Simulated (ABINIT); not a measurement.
# TbP (Fm-3m) in ABINIT: single point with LDA

Aim: the single point of TbP with LDA.

Program: ABINIT 10.8.3 (patched build). These are calculated values, not measurements. Logs are shortened: lines on timing, memory, paths and dates and some standing lists are left out, and cuts for length are marked. The log counts tension as positive stress, the text compression.

## Step 1: Starting point

Symmetry: Fm-3m, No. 225, cubic system. The conventional cell has a = 5.688 Å, b = 5.688 Å, c = 5.688 Å, α = 90.00°, β = 90.00°, γ = 90.00°. Tb (site symmetry m-3m) has 6 P at 2.84 Å as nearest neighbours. P (site symmetry m-3m) has 6 Tb at 2.84 Å as nearest neighbours.

## Step 2: Single point, LDA, collinear spin, ferromagnetic start

Contents of run.abi:

```
pp_dirpath "./"
pseudos "Tb.LDA_PW-JTH.xml, P.LDA_PW-JTH.xml"

acell 7.6005226388 7.6005226388 7.6005226388
rprim
     0.0000000000     0.7071067812     0.7071067812
     0.7071067812     0.0000000000     0.7071067812
     0.7071067812     0.7071067812     0.0000000000
ntypat 2
znucl 65 15
natom 2
typat 1 2
xcart
     0.0000000000     0.0000000000     0.0000000000
     5.3743810984     5.3743810984     5.3743810984

ecut 15.0
pawecutdg 30.0

kptopt 1
ngkpt 6 6 6
nshiftk 1
shiftk 0.0 0.0 0.0

ixc 7

nband 21
occopt 3
tsmear 0.05 eV

nsppol 2
spinat
     0.0000000000     0.0000000000     6.0000000000
     0.0000000000     0.0000000000     0.0000000000

nstep 100
tolvrs 1.0e-9

iomode 3
prtwf 0
prtden 0
prteig 0
prtebands 0
enunit 1
```

Potentials or basis: JTH PAW LDA v2.0.

Started as:

```
$ abinit run.abi > log 2>&1
```

run.abo:

```text
.Version 10.8.3 of ABINIT
 Symmetries : space group Fm -3 m (#225); Bravais cF (face-center cubic)
================================================================================
 Values of the parameters that define the memory need of the present run
     intxc =       0    ionmov =       0      iscf =      17    lmnmax =      32
     lnmax =       8     mgfft =      30  mpssoang =       4    mqgrid =    3001
     natom =       2  nloc_mem =       2    nspden =       2   nspinor =       1
    nsppol =       2      nsym =      48    n1xccc =       1    ntypat =       2
    occopt =       3   xclevel =       1
       mpw =         881          nfft =       27000          nkpt =          16
 PAW method is used; the additional fine FFT grid is defined by:
   mgfftf=        40    nfftf =     64000
================================================================================
================================================================================

--------------------------------------------------------------------------------
------------- Echo of variables that govern the present computation ------------
--------------------------------------------------------------------------------
 -outvars: echo values of preprocessed input variables --------
            acell      7.6005226388E+00  7.6005226388E+00  7.6005226388E+00 Bohr
              amu      1.58925340E+02  3.09737620E+01
             ecut      1.50000000E+01 Hartree
           enunit           1
              ixc           7
         kptrlatt        6    0    0      0    6    0      0    0    6
          kptrlen      4.56031358E+01
            natom           2
            nband          21
            ngfft          30      30      30
          ngfftdg          40      40      40
             nkpt          16
           nspden           2
           nsppol           2
            nstep         100
             nsym          48
           ntypat           2
           occopt           3
        pawecutdg      3.00000000E+01 Hartree
           prtden           0
        prtebands           0
           prteig           0
            prtwf           0
            rprim      0.0000000000E+00  7.0710678120E-01  7.0710678120E-01
                       7.0710678120E-01  0.0000000000E+00  7.0710678120E-01
                       7.0710678120E-01  7.0710678120E-01  0.0000000000E+00
          spgroup         225
           spinat      0.0000000000E+00  0.0000000000E+00  6.0000000000E+00
                       0.0000000000E+00  0.0000000000E+00  0.0000000000E+00
           tolvrs      1.00000000E-09
           tsmear      1.83746611E-03 Hartree
            typat      1  2
           useylm           1
           xangst      0.0000000000E+00  0.0000000000E+00  0.0000000000E+00
                       2.8439999981E+00  2.8439999981E+00  2.8439999981E+00
            xcart      0.0000000000E+00  0.0000000000E+00  0.0000000000E+00
                       5.3743810986E+00  5.3743810986E+00  5.3743810986E+00
             xred      0.0000000000E+00  0.0000000000E+00  0.0000000000E+00
                       5.0000000000E-01  5.0000000000E-01  5.0000000000E-01
            znucl       65.00000   15.00000

[... 172 lines left out ...]
 frms,max,avg= 0.0000000E+00 0.0000000E+00   0.000E+00  0.000E+00  0.000E+00 h/b

 cartesian forces (eV/Angstrom) at end:
    1     -0.00000000000000    -0.00000000000000    -0.00000000000000
    2     -0.00000000000000    -0.00000000000000    -0.00000000000000
 frms,max,avg= 0.0000000E+00 0.0000000E+00   0.000E+00  0.000E+00  0.000E+00 e/A
 length scales=  7.600522638800  7.600522638800  7.600522638800 bohr
              =  4.022023368677  4.022023368677  4.022023368677 angstroms
 Fermi (or HOMO) energy (eV) =   3.53572   Average Vxc (eV)= -10.44106
 Eigenvalues (   eV  ) for nkpt=  16  k points, SPIN UP:
 kpt#   1, nband= 21, wtk=  0.00463, kpt=  0.0000  0.0000  0.0000 (reduced coord)
 -39.95655  -16.85407  -16.85407  -16.85407   -6.53967    2.45204    2.45204    2.45204
   2.61703    3.75654    3.75654    3.75654    4.88663    4.88663    4.88663    5.65991
   5.65991    5.65991    6.54259    6.54259    8.10238
 prteigrs : prtvol=0 or 1, do not print more k-points.

 Eigenvalues (   eV  ) for nkpt=  16  k points, SPIN DOWN:
 kpt#   1, nband= 21, wtk=  0.00463, kpt=  0.0000  0.0000  0.0000 (reduced coord)
 -39.97267  -16.86490  -16.86490  -16.86490   -6.53971    2.71513    2.71513    2.71513
   2.90397    2.90397    2.90397    3.52934    5.10881    5.10881    5.10881    5.64157
   5.64157    5.64157    6.57193    6.57193    8.11055
 prteigrs : prtvol=0 or 1, do not print more k-points.

--- !EnergyTerms
iteration_state     : {dtset: 1, }
comment             : Components of total free energy in Hartree
kinetic             :  1.41783221237775E+01
hartree             :  3.50130894444914E+01
xc                  : -7.86722580438835E+00
Ewald energy        : -9.19550536367229E+01
psp_core            :  6.82827409250260E+00
local_psp           : -7.51716133366993E+01
PAW spherical_terms : -1.82842496991375E+01
internal            : -1.37258456816177E+02
'-kT*entropy'       : -4.20767951682012E-03
total_energy        : -1.37262664495693E+02
total_energy_eV     : -3.73510738074481E+03
...

--- !EnergyTermsDC
iteration_state     : {dtset: 1, }
comment             : '"Double-counting" decomposition of free energy'
band_energy         : -5.83177207894327E+00
Ewald energy        : -9.19550536367229E+01
psp_core            :  6.82827409250260E+00
xc_dc               : -3.31293496894594E+01
PAW spherical_terms : -1.31705565068284E+01
internal            : -1.37258457819451E+02
'-kT*entropy'       : -4.20767951682012E-03
total_energy_dc     : -1.37262665498968E+02
total_energy_dc_eV  : -3.73510740804531E+03
...

--- !EnergyTermsWithPAWCore
iteration_state     : {dtset: 1, }
comment             : 'Components of total free energy, including PAW core contributions'
Total energy        : -1.20424749505550E+04
Total energy DC     : -1.20424749515583E+04
Total energy (eV)   : -3.27692437237103E+05
Total energy DC (eV): -3.27692437264404E+05
...

 Cartesian components of stress tensor (hartree/bohr^3)
  sigma(1 1)=  1.75838474E-04  sigma(3 2)=  0.00000000E+00
  sigma(2 2)=  1.75838474E-04  sigma(3 1)=  0.00000000E+00
  sigma(3 3)=  1.75838474E-04  sigma(2 1)=  0.00000000E+00

-Cartesian components of stress tensor (GPa)         [Pressure= -5.1733E+00 GPa]
- sigma(1 1)=  5.17334652E+00  sigma(3 2)=  0.00000000E+00
- sigma(2 2)=  5.17334652E+00  sigma(3 1)=  0.00000000E+00
- sigma(3 3)=  5.17334652E+00  sigma(2 1)=  0.00000000E+00

== END DATASET(S) ==============================================================
================================================================================

 -outvars: echo values of variables after computation  --------
            acell      7.6005226388E+00  7.6005226388E+00  7.6005226388E+00 Bohr
           etotal     -1.3726266550E+02
            fcart     -0.0000000000E+00 -0.0000000000E+00 -0.0000000000E+00
                      -0.0000000000E+00 -0.0000000000E+00 -0.0000000000E+00
            rprim      0.0000000000E+00  7.0710678120E-01  7.0710678120E-01
                       7.0710678120E-01  0.0000000000E+00  7.0710678120E-01
                       7.0710678120E-01  7.0710678120E-01  0.0000000000E+00
           strten      1.7583847412E-04  1.7583847412E-04  1.7583847412E-04
                       0.0000000000E+00  0.0000000000E+00  0.0000000000E+00
           xangst      0.0000000000E+00  0.0000000000E+00  0.0000000000E+00
                       2.8439999981E+00  2.8439999981E+00  2.8439999981E+00
             xred      0.0000000000E+00  0.0000000000E+00  0.0000000000E+00
                       5.0000000000E-01  5.0000000000E-01  5.0000000000E-01
 Calculation completed.
```

It took 60 s on 1 thread of Arm Neoverse V1, shared host; peak memory 0.11 GiB.

What came out:

```yaml
Free_energy: -3735.1074 eV
Band_gap_on_the_k_mesh: none (metal or under the smearing width)
Net_moment: -0.01 μB per cell
Site_moments: Tb -0.02; P -0.00 μB
Valence_electrons_inside_the_program's_atomic_spheres: Tb 16.60; P 1.58
```

Caveat: the cutoff is too short for stress, so the log's stress isn't used; the magnetic or orbital state may not be the lowest; the starting moments collapsed, and a magnetic state may lie lower; spin-orbit coupling is left out, which moves the levels of the heavy elements; without U or exact exchange the f levels are misplaced, which can close gaps and shift moments and volumes. The state reached can hang on the start; a lower one may exist.
